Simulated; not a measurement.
Before relaxation, (211) slab as cut from the bulk (BaTiO₃, Pm-3m (No. 221), (2 1 1) face):

```xyz
35
Lattice="5.6142 0.0000 0.0000 0.0000 6.8760 0.0000 0.0000 0.0000 25.5345" Properties=species:S:1:pos:R:3 pbc="T T T"
O     4.2107    5.7300    7.5000
O     1.4036    5.7300    7.5000
Ba    2.8071    1.1460    8.3103
Ti    2.8071    4.5840    8.3103
O     0.0000    1.1460    8.3103
O     1.4036    3.4380    9.1207
O     4.2107    3.4380    9.1207
Ba    0.0000    5.7300    9.9310
Ti    0.0000    2.2920    9.9310
O     2.8071    5.7300    9.9310
O     4.2107    1.1460   10.7414
O     1.4036    1.1460   10.7414
Ba    2.8071    3.4380   11.5517
Ti    2.8071    0.0000   11.5517
O     0.0000    3.4380   11.5517
O     1.4036    5.7300   12.3621
O     4.2107    5.7300   12.3621
Ba    0.0000    1.1460   13.1724
Ti    0.0000    4.5840   13.1724
O     2.8071    1.1460   13.1724
O     4.2107    3.4380   13.9828
O     1.4036    3.4380   13.9828
Ba    2.8071    5.7300   14.7931
Ti    2.8071    2.2920   14.7931
O     0.0000    5.7300   14.7931
O     1.4036    1.1460   15.6035
O     4.2107    1.1460   15.6035
Ba    0.0000    3.4380   16.4138
Ti    0.0000    0.0000   16.4138
O     2.8071    3.4380   16.4138
O     4.2107    5.7300   17.2242
O     1.4036    5.7300   17.2242
Ba    2.8071    1.1460   18.0345
Ti    2.8071    4.5840   18.0345
O     0.0000    1.1460   18.0345
```

The calculation used an electronic-structure code, DFT PBEsol, scalar-relativistic, plane waves, PAW. Cutoff 420 eV; k points 5×4×1 on the computed 35-atom cell (Γ-centred); Gaussian smearing, width 0.05 eV; no spin polarisation. The cell repeats along c with a dipole correction in the vacuum.

All atoms are free. The cell is fixed. Force threshold 0.02 eV/Å.

```tsv
step	E − E_final (eV)	largest force (eV/Å)
1	6.577	6.033
2	3.150	4.211
3	1.036	1.756
4	0.457	1.022
5	0.176	1.087
6	0.189	0.718
7	0.026	0.232
8	0.026	0.589
9	0.003	0.092
10	0.001	0.050
11	0.000	0.012
```

Question: What is the final structure?

Answer:
```yaml
crystal:
  lattice:
    - [5.61424, 0.00000, 0.00000]
    - [0.00000, 6.87602, 0.00000]
    - [0.00000, 0.00000, 25.53450]
  atoms:
    - { symbol: O, position: [0.72700, 0.81126, 0.29388] }
    - { symbol: O, position: [0.27300, 0.81126, 0.29388] }
    - { symbol: Ba, position: [0.50000, 0.14214, 0.30575] }
    - { symbol: Ti, position: [0.50000, 0.67738, 0.32436] }
    - { symbol: O, position: [0.00000, 0.15725, 0.32398] }
    - { symbol: O, position: [0.25973, 0.47644, 0.35460] }
    - { symbol: O, position: [0.74027, 0.47644, 0.35460] }
    - { symbol: Ba, position: [0.00000, 0.82560, 0.37538] }
    - { symbol: Ti, position: [0.00000, 0.32526, 0.37396] }
    - { symbol: O, position: [0.50000, 0.82332, 0.38962] }
    - { symbol: O, position: [0.74693, 0.15364, 0.42099] }
    - { symbol: O, position: [0.25307, 0.15364, 0.42099] }
    - { symbol: Ba, position: [0.50000, 0.49246, 0.44585] }
    - { symbol: Ti, position: [0.50000, 0.00319, 0.44382] }
    - { symbol: O, position: [0.00000, 0.50228, 0.45697] }
    - { symbol: O, position: [0.24990, 0.83010, 0.48805] }
    - { symbol: O, position: [0.75010, 0.83010, 0.48805] }
    - { symbol: Ba, position: [0.00000, 0.16389, 0.51040] }
    - { symbol: Ti, position: [0.00000, 0.67289, 0.51001] }
    - { symbol: O, position: [0.50000, 0.17150, 0.51706] }
    - { symbol: O, position: [0.74584, 0.49899, 0.55443] }
    - { symbol: O, position: [0.25416, 0.49899, 0.55443] }
    - { symbol: Ba, position: [0.50000, 0.83791, 0.57476] }
    - { symbol: Ti, position: [0.50000, 0.33121, 0.57262] }
    - { symbol: O, position: [0.00000, 0.84270, 0.58961] }
    - { symbol: O, position: [0.26096, 0.17072, 0.61622] }
    - { symbol: O, position: [0.73904, 0.17072, 0.61622] }
    - { symbol: Ba, position: [0.00000, 0.51339, 0.64036] }
    - { symbol: Ti, position: [0.00000, 0.03630, 0.64490] }
    - { symbol: O, position: [0.50000, 0.50664, 0.66098] }
    - { symbol: O, position: [0.74830, 0.84414, 0.68985] }
    - { symbol: O, position: [0.25170, 0.84414, 0.68985] }
    - { symbol: Ba, position: [0.50000, 0.17498, 0.70538] }
    - { symbol: Ti, position: [0.50000, 0.70323, 0.70472] }
    - { symbol: O, position: [0.00000, 0.19254, 0.70451] }
```

Spin polarisation was left out, and a magnetic state may lie lower.

Cost: 1 run of about 28 core-minutes, on Intel Xeon 6975P-C (Granite Rapids) (shared hosts).